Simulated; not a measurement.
## BP: from supercell energies to defect levels (F interstitial)

Theory: DFT PBE, scalar-relativistic, plane waves, PAW. Settings: 420 eV cutoff, 2×2×2 k-mesh, shifted by half a step, Gaussian smearing of 0.01 eV, collinear spin in charge 0 alone.

Host crystal, relaxed:

```
B P
1.0
     0.00000    2.27410    2.27410
     2.27410    0.00000    2.27410
     2.27410    2.27410    0.00000
B P
1 1
Direct
  0.00000 0.00000 0.00000
  0.25000 0.25000 0.25000
```

The F interstitial was set at (0.500, 0.500, 0.500) of the host cell, in a supercell of 32 sites (376 Å³), relaxed at fixed cell in each charge q, from a start with the atoms near it displaced at random. The host's Kohn–Sham gap is 1.25 eV and its static dielectric constant 9.3 (mean). For each charge: the supercell's free energy over the neutral one with q electrons exchanged at the valence band top, F(q) − F(0) + qE_v; the image-charge term; and the term that aligns the potential far from the defect with the host's.

```json
{"q": "0", "F(q) − F(0) + qE_v (eV)": "0.000", "image charge (eV)": "0.000", "alignment (eV)": "0.000"}
{"q": "-1", "F(q) − F(0) + qE_v (eV)": "-0.539", "image charge (eV)": "0.311", "alignment (eV)": "-0.409"}
```

Question: Add the terms and find the levels between neighbouring charges, ε(q/q′) = [A(q′) − A(q)]/(q − q′), with and without the two corrections.

Answer: A(q): 0.000 eV for 0, -0.636 eV for -1.
| level | corrected (eV over E_v) | uncorrected (eV) |
| --- | --- | --- |
| (0/-1) | -0.64 | -0.54 |

As a check, a point charge in a simple cubic cell of this volume has q²αe²/(2εL) = 0.306 q² eV (e² = 14.40 eV Å, α = 2.837, L = 7.22 Å); the shape of the real cell can change it somewhat. The term grows as q², so it pushes donor levels down and acceptor levels up. The program doubts the alignment for q = -1, so levels beside it are uncertain by about that term.

Question: Which of these charges is lowest with the Fermi level at the valence band top, at mid-gap and at the conduction band bottom?

Answer: The line A(q) + qE_F that lies lowest gives the charge: -1 at E_F = 0.00 eV, -1 at E_F = 0.62 eV, -1 at E_F = 1.25 eV. (0/-1) falls outside this Kohn–Sham gap, so the change of charge isn't reached within it; the real gap is usually wider and may hold a localised level, while a level that comes from a carrier in the host's bands only marks the band edge and moves with it. In charge 0 the cell has partly filled levels, from a carrier spread over the host's bands, a defect level that the small cell broadens into a band, or a degenerate defect level, so the levels beside it are doubtful. In charge 0 the extra carrier may sit in the host's bands, sampled away from their edge; a term of -0.60 eV would put the level beside it at that edge (it also undoes corrections that don't apply to a spread carrier) and isn't included above. Charges beyond those computed could lie lower near the band edges.

Question: The neutral defect forms at 3.34 eV with atoms taken from and returned to the elements. What are the formation energies at those three Fermi levels, and what share of sites would hold the defect at 1200 K with E_F at mid-gap, if the host still stood at that temperature?

Answer: E_f = E_f(0) + A(q) + qE_F = 2.71, 2.08, 1.46 eV. In the dilute limit the share is exp(−E_f/k_BT) = exp(−2.084/0.1034) = 1.8×10⁻⁹, leaving out degeneracy and vibrational entropy. This is the F-rich limit; a poorer supply of F, or a competing compound of it, raises E_f. The small cell and the narrow Kohn–Sham gap leave errors of tenths of an eV or more, which change the share by orders of magnitude.

Run times: 6 of the runs behind this (inputs of 2 to 33 atoms) took 0.82 s to 5.1 min of wall time each (median 4.7 s), on 1 to 8 threads of Arm Neoverse V2 (where recorded). Of these: PBE single point (32 atoms), 1.7 s on 4 threads; PBE relaxation (2 runs, 33 atoms), 29 s to 5.1 min each on 4 threads. Launch command of the longest: `dft run input.yaml --threads 4 --pin off --max-ram 10240MiB --backend cpu --events-out ev --progress --plain --runs-dir out`. Each time covers all that its run computed. Some machines were shared, and the program was a development build.
